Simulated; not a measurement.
# CaGaN (P4/nmm): convergence test of the plane-wave cutoff, by script

How high a cutoff does CaGaN (P4/nmm) need? A script is to give a convergence test of the plane-wave cutoff; the system is CaGaN (P4/nmm).

Computed with an electronic-structure code, driven from Python. Level of theory: DFT LDA, plane waves, PAW.

### Step 1. The structure

The structure is tetragonal, space group P4/nmm (No. 129). The conventional cell has a = 3.570 Å, b = 3.570 Å, c = 7.558 Å, α = 90.00°, β = 90.00°, γ = 90.00°. Around Ca (site symmetry 4mm) lie 5 N at 2.42 to 2.53 Å. Ga (site symmetry 4mm) is surrounded by 1 N at 1.86 Å. N (site symmetry 4mm) has 1 Ga at 1.86 Å and 5 Ca at 2.42 to 2.53 Å in its first shell of neighbours.

The script holds or builds the structure itself.

### Step 2. The script

ecut.py reads:

```python
"""Convergence of CaGaN with the plane-wave cutoff."""

import dft as az
import matplotlib.pyplot as plt

params = {
    "xc": "LDA",
    "mesh": (6, 6, 3),
    "smearing": "cold",
    "smearing_width": 0.1,
}

lattice = az.Lattice.of(
    (3.57, 0.0, 0.0),
    (0.0, 3.57, 0.0),
    (0.0, 0.0, 7.558),
)
sites = [
    ("Ca", (0.0, 0.5, 0.6503)),
    ("Ca", (0.5, 0.0, 0.3497)),
    ("Ga", (0.0, 0.5, 0.0839)),
    ("Ga", (0.5, 0.0, 0.9161)),
    ("N", (0.0, 0.5, 0.33)),
    ("N", (0.5, 0.0, 0.67)),
]
cagan = az.Crystal(lattice=lattice)
for symbol, position in sites:
    cagan = cagan.atom(symbol, position)

calculation = (
    cagan.calculation()
    .functional(params["xc"])
    .kpoints(*params["mesh"])
    .occupations(params["smearing"], width=params["smearing_width"])
    .stress()
)

rows = []
for value in [250, 350, 450, 550]:
    r = calculation.basis(value).run(threads=1, pin="off").report
    rows.append((value, r["free_energy_ev"] / len(r["lattice"]["sites"]), r["n_iterations"], sum(r["stress_gpa"][i][i] for i in range(3)) / 3, r["n_pw"]))

print(" cutoff (eV)   F/atom (eV)    iterations       P (GPa)   plane waves")
for row in rows:
    print(f"{str(row[0]):>12s}  {row[1]:12.5f}  {row[2]:12d}  {row[3]:12.3f}  {row[4]:12d}")

# the last row is the reference
for row in rows[:-1]:
    shift = 1000 * (row[1] - rows[-1][1])
    print(f"{row[0]}: {shift:+.2f} meV/atom" + ("  (within 5 meV)" if abs(shift) < 5 else ""))
plt.figure(figsize=(4.5, 3))
plt.plot([str(row[0]) for row in rows], [1000 * (row[1] - rows[-1][1]) for row in rows], "o-")
plt.xlabel("cutoff (eV)")
plt.ylabel("F - F(last) (meV/atom)")
plt.tight_layout()
plt.savefig("ecut.png", dpi=100)
```

### Step 3. The input behind the calls

The package turns the script's settings into the engine's input (first run):

```yaml
crystal:
  lattice:
    - [3.57, 0.0, 0.0]
    - [0.0, 3.57, 0.0]
    - [0.0, 0.0, 7.558]
  atoms:
    - { symbol: Ca, position: [0.0, 0.5, 0.6503] }
    - { symbol: Ca, position: [0.5, 0.0, 0.3497] }
    - { symbol: Ga, position: [0.0, 0.5, 0.0839] }
    - { symbol: Ga, position: [0.5, 0.0, 0.9161] }
    - { symbol: "N", position: [0.0, 0.5, 0.33] }
    - { symbol: "N", position: [0.5, 0.0, 0.67] }
basis:
  ecutwfc: 250.0
kpoints:
  mp_grid:
    grid: [6, 6, 3]
hamiltonian:
  xc: lda
scf:
  occupations:
    method: cold
    width: 0.1
output:
  stress: true
```

### Step 4. The run

Run with:

```console
python ecut.py
```

What it wrote:

```text
DeckWarning: basis.ecutwfc = 250 eV is below the records' recommended 420 eV, and the density's cutoff is lower with it unless basis.ecutrho_ratio is high enough to keep the records' density cutoff: compare with a run at a higher cutoff
DeckWarning: basis.ecutwfc = 350 eV is below the records' recommended 420 eV, and the density's cutoff is lower with it unless basis.ecutrho_ratio is high enough to keep the records' density cutoff: compare with a run at a higher cutoff
 cutoff (eV)   F/atom (eV)    iterations       P (GPa)   plane waves
         250   -1951.13555             9        -4.122           895
         350   -1951.96123             7        -6.366          1447
         450   -1951.98827             7        -6.330          2107
         550   -1951.98905             7        -6.330          2805
250: +853.50 meV/atom
350: +27.82 meV/atom
450: +0.78 meV/atom  (within 5 meV)
```

(Warnings from the package without file and line.)

It took 14 s on 1 thread of Arm Neoverse V2, shared host; peak memory 0.51 GiB.

### Step 5. What changed from run to run

The engine's inputs for the other runs:

Run 2, against run 1:

```diff
@@ -14 +14 @@
-  ecutwfc: 250.0
+  ecutwfc: 350.0
```

Run 3, against run 1:

```diff
@@ -14 +14 @@
-  ecutwfc: 250.0
+  ecutwfc: 450.0
```

Run 4, against run 1:

```diff
@@ -14 +14 @@
-  ecutwfc: 250.0
+  ecutwfc: 550.0
```

### Step 6. Run by run

From the records of these 4 runs:

| run | cutoff (eV) | energy from run 4 (meV/atom) | pressure (GPa) | SCF cycles | CPU time (s) |
| --- | --- | --- | --- | --- | --- |
| 1 | 250 | 853.50 | -4.12 | 9 | 1.7 |
| 2 | 350 | 27.82 | -6.37 | 7 | 2.2 |
| 3 | 450 | 0.78 | -6.33 | 7 | 3.5 |
| 4 | 550 | 0.00 | -6.33 | 7 | 4.7 |

Energies are free energies F = E - TS of the smeared occupations. 

### Step 7. Outcome

| quantity | value |
| --- | --- |
| runs compared | 4 |
| last run but one, from the last | +0.78 meV/atom |
| within 5 meV/atom of the last run from | 450 |

**Reading.** Runs 1, 2: each has a cutoff under the recommended one; the sweep itself shows how far that matters. From 450 eV on it stays within 5 meV an atom of the value at 550 eV; the first row (250 eV) is off by 853.5 meV and the last but one by 0.78 meV. The energy falls steadily, as expected when plane waves are added. The pressure moves from -4.12 to -6.33 GPa (the program's stress holds a Pulay correction, so it settles early). Reading the output:
- The mesh is modest for a metal, so energies can be off by several to tens of meV an atom and pressures by half a GPa or more; differences at equal mesh fare better.
- Pressure is positive in compression.
- Shifts are counted from the last row, which is itself no proven limit.
